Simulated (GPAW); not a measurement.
Here is a GPAW 26.7.0 calculation.

Contents of run.py:

```python
from ase import Atoms
from ase.dft.bandgap import bandgap
from ase.io import write
from ase.units import GPa
from gpaw import GPAW, PW, setup_paths

setup_paths.insert(0, '.')

atoms = Atoms(['Ta', 'Ba', 'O', 'O', 'O'],
              cell=[[4.130846, 0.0, 0.0],
                    [0.0, 4.130846, 0.0],
                    [0.0, 0.0, 4.130846]],
              scaled_positions=[[0.5, 0.5, 0.5],
                                [0.0, 0.0, 0.0],
                                [0.5, 0.5, 0.0],
                                [0.5, 0.0, 0.5],
                                [0.0, 0.5, 0.5]],
              pbc=True)

calc = GPAW(mode=PW(800),
            xc='PBEsol',
            kpts={'size': (7, 7, 7), 'gamma': True},
            occupations={'name': 'fermi-dirac', 'width': 0.05},
            nbands=37,
            convergence={'density': 1e-05, 'energy': 1e-05},
            maxiter=150,
            txt='gpaw.txt')
atoms.calc = calc
energy = atoms.get_potential_energy()
forces = atoms.get_forces()
stress = atoms.get_stress()
calc.write('gs.gpw')
write('result.traj', atoms)
print(f'Energy: {energy:.6f} eV')
print('Forces (eV/A):')
print(forces.round(4))
print('Stress (GPa):', (stress / GPa).round(3))
print('Fermi level:', round(calc.get_fermi_level(), 4), 'eV')
print(f'Gap: {bandgap(calc)[0]:.4f} eV, direct: {bandgap(calc, direct=True)[0]:.4f} eV')
```

Potentials or basis: PAW data sets generated in the run's folder for this functional, pw.

Command:

```bash
$ gpaw-setup -f PBEsol Ba O Ta
$ OMP_NUM_THREADS=1 python run.py
```

**Question.** Predict the band gap on the k mesh.

**Answer.** None (metal or under the smearing width).

**Question.** Predict the pressure.

**Answer.** -7.0 GPa.

Caveat: an odd number of electrons without spin polarisation forces a metal; a magnetic or distorted state may lie lower. The run has no spin-orbit coupling, so splittings on Ba, Ta are missing.

Time and hardware: the PBEsol single point behind this (5 atoms in its input) took 45 s of wall time on one thread of Arm Neoverse V2. The host was shared with other jobs, which can slow a run.
